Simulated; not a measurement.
## BN: O on a N site

The calculation used DFT PBE+D3(BJ), scalar-relativistic, plane waves, PAW. Settings: 420 eV cutoff, 2×2×2 k-mesh, shifted by half a step, Gaussian smearing of 0.01 eV, collinear spin in charge 0 alone.

Host crystal, relaxed:

```
B N
1.0
     1.25306    0.72345    3.29488
    -1.25306    0.72345    3.29488
     0.00000   -1.44691    3.29488
B N
1 1
Cartesian
  0.0000 0.0000 9.8817
  0.0000 0.0000 3.2890
```

Supercell of 48 atoms, rows in host cell vectors: 2 -3 2; -1 -3 3; 3 -3 -1. Atoms relax at the host's cell, keeping the symmetry that the supercell leaves at the site. The cell is small, so energies carry finite-size errors of tenths of an eV. The host's Kohn–Sham gap is 4.16 eV.

Starting moments were lost in some runs.

Defect: O on a N site at (0.333, 0.333, 0.333) of the host cell, charge -1.

Give the relaxed supercell.

```
B O N
1.0
     6.26528   -3.61726    3.29488
     2.50611   -7.23453   -3.29488
     7.51834    1.44691   -3.29488
B O N
24 1 23
Direct
  0.50075 0.12400 0.37400
  0.33309 0.91697 0.41652
  0.33309 0.16652 0.16697
  0.66772 0.08264 0.58200
  0.16594 0.95913 0.20913
  0.49802 0.87679 0.62492
  0.99695 0.75259 0.25227
  0.33208 0.66740 0.66723
  0.83223 0.54258 0.29249
  0.66772 0.33200 0.33264
  0.83223 0.04249 0.79258
  0.65993 0.84324 0.83578
  0.16786 0.70795 0.45771
  0.49187 0.62672 0.87672
  0.00356 0.49783 0.49727
  0.33208 0.41723 0.91740
  0.83745 0.28878 0.53878
  0.99695 0.00227 0.00259
  0.82654 0.79729 0.04729
  0.65993 0.58578 0.09324
  0.17026 0.45612 0.70612
  0.49802 0.37492 0.12679
  0.00356 0.24727 0.74783
  0.16786 0.20771 0.95795
  0.60712 0.68252 0.93252
  0.44292 0.47384 0.97386
  0.44292 0.72386 0.72384
  0.77168 0.64320 0.14168
  0.27961 0.51277 0.76277
  0.60889 0.43198 0.18099
  0.11449 0.30328 0.80327
  0.44484 0.22163 0.22199
  0.94492 0.09653 0.84695
  0.77168 0.89168 0.89320
  0.94492 0.59695 0.34653
  0.78085 0.38682 0.38652
  0.27826 0.26371 0.01373
  0.61307 0.17899 0.42899
  0.11115 0.05597 0.05587
  0.44484 0.97199 0.47163
  0.93952 0.85102 0.10102
  0.11449 0.55327 0.55328
  0.94890 0.34408 0.59408
  0.78085 0.13652 0.63682
  0.27798 0.01393 0.26393
  0.60889 0.93099 0.68198
  0.11115 0.80587 0.30597
  0.27826 0.76373 0.51371
```
Around the defect: 1 B at 1.48 Å, 2 B at 1.49 Å. The run ended with a moment of 0.00 μB (no spin polarisation).

Wall time of the runs with 48 atoms in the input, where recorded: PBE+D3(BJ) single point, 15 s; PBE+D3(BJ) relaxation (3 runs), 39 s to 2.8 min each. They ran on 4 threads of Arm Neoverse V1. Launch command: `dft run input.yaml --threads 4 --pin off --max-ram 6144MiB --backend cpu --events-out ev --progress --plain --runs-dir out`. This isn't a like-for-like benchmark. The machines were shared with other jobs. The program was a development build.
